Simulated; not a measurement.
One structure, 3 elements: ZnO, ZnS, ZnSe

Plane-wave DFT with scalar-relativistic PAW potentials, cutoff 500 eV, Γ-centred meshes chosen by cell and gap, Gaussian smearing with energies taken to zero width. Every cell was relaxed (cell and atoms) in a run of its own, within the symmetry of its start. Functional: r2SCAN.

All members share space group F-43m and the same sites; only the element on one set of sites changes (O, S, Se). Members needn't be the stable form of their composition. Energies over the elements, where given, are against the elements' standard states in the same functional (H₂, N₂, O₂ and halogens uncorrected, Hg as a solid). The first member:

Space group F-43m (No. 216). a = 4.553 Å, b = 4.553 Å, c = 4.553 Å, α = 90.00°, β = 90.00°, γ = 90.00°
| atom | site | symmetry | x | y | z |
| --- | --- | --- | --- | --- | --- |
| Zn | 4a | -43m | 0.0000 | 0.0000 | 0.0000 |
| O | 4d | -43m | 0.2500 | 0.2500 | 0.7500 |

| compound | V (Å³/atom) | a (Å) | gap on mesh (eV) | energy over elements (eV/atom) |
| --- | --- | --- | --- | --- |
| ZnO | 11.80 | 4.553 | 1.13 | -1.628 |
| ZnSe | 22.72 | 5.665 | 1.87 | -0.851 |

**Question.** Predict the member with S.

**Answer.** V (Å³/atom) 19.56, a (Å) 5.388, gap on mesh (eV) 2.70, energy over elements (eV/atom) -0.982. Interpolating linearly in period between O and Se would give 17.26 Å³/atom (11.7 % too small) and a gap of 1.50 eV, with -1.240 eV/atom over the elements. Over the whole series the volume grows at each step down the group; the gap has no steady trend; binding against the elements weakens. Less electronegative, larger anions gain less from charge transfer and lattice energy, in line with the weaker binding.

Timing: 6 timed runs behind this (inputs of 2 to 32 atoms) needed 2.1 to 41 s of wall time each (median 18 s), on 1 to 10 threads of various Intel Xeon processors (where recorded). Launch command of the longest: `dft run input.yaml --threads 10 --pin off --max-ram 40960MiB --backend cpu --events-out ev --progress --plain --runs-dir out`. Some hosts were shared, so the times are rough. The program was a development build.
